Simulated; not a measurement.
# Relaxing V₂H

Theory: DFT PBEsol, scalar-relativistic, plane waves, PAW. Run with 420 eV cutoff, 8×12×8 k-mesh, Gaussian smearing of 0.10 eV, no spin polarisation.

What was changed: uniaxial strain along c, with a, b and atoms relaxed: +4.0 %.

Input:

```yaml
crystal:
  lattice:
    - [4.3388120945, 0.0, -0.0275436171]
    - [0.0, 2.8902161268, 0.0]
    - [-0.5808497123, 0.0, 4.5431190679]
  atoms:
    - { symbol: V, position: [0.7720885055, 0.0, 0.7328021748] }
    - { symbol: V, position: [0.2279114945, 0.0, 0.2671978252] }
    - { symbol: V, position: [0.2720885055, 0.5, 0.7328021748] }
    - { symbol: V, position: [0.7279114945, 0.5, 0.2671978252] }
    - { symbol: H, position: [0.5, 0.0, 0.0] }
    - { symbol: H, position: [0.0, 0.5, 0.0] }
basis:
  ecutwfc: 420
kpoints:
  mp_grid: { grid: [8, 12, 8] }
hamiltonian:
  xc: pbesol
scf:
  occupations: { method: gaussian, width: 0.1 }
output:
  forces: true
  stress: true
  eigenvalues: true
relax:
  adjacent_minimum: "off"
  f_tol: 0.008
  max_steps: 40
  cell: { stress_tol: 0.015, fix: [c, angles] }
```

F is the free energy. Steps run on the plane waves of an earlier cell, but the last one, and at times one on the way, on a freshly chosen basis, so a repeated geometry can differ a little in energy. The held parts of the cell keep their stress, so P needn't end at zero.

Steps:

```
step F − F(1) (eV) largest force component (eV/Å) V (Å³/atom) P (GPa)
   1         0.0000                           0.048        9.487    -3.90
   2        -0.0036                           0.022        9.416    -2.46
   3        -0.0040                           0.010        9.411    -2.37
   4        -0.0038                           0.030        9.409    -2.31
   5        -0.0040                           0.001        9.410    -2.36
   6        -0.0040                           0.000        9.410    -2.35
   7        -0.0037                           0.000        9.410    -2.35
```

Relaxed structure:

```
CELL_PARAMETERS angstrom
4.30535 0.00000 -0.02957
0.00000 2.88883 0.00000
-0.57849 0.00000 4.54342
ATOMIC_POSITIONS crystal
V 0.77326 0.00000 0.73364
V 0.22674 0.00000 0.26636
V 0.27326 0.50000 0.73364
V 0.72674 0.50000 0.26636
H 0.50000 0.00000 0.00000
H 0.00000 0.50000 0.00000
```

Symmetry: C2/m, No. 12, monoclinic system. Conventional cell: a = 4.305 Å, b = 2.889 Å, c = 4.580 Å, α = 90.00°, β = 97.65°, γ = 90.00°. V (site symmetry m) has 3 H at 1.80 to 2.05 Å as nearest neighbours. Around H (site symmetry 2/m) lie 6 V at 1.80 to 2.05 Å.

The run converged. The run took roughly 40 core-seconds.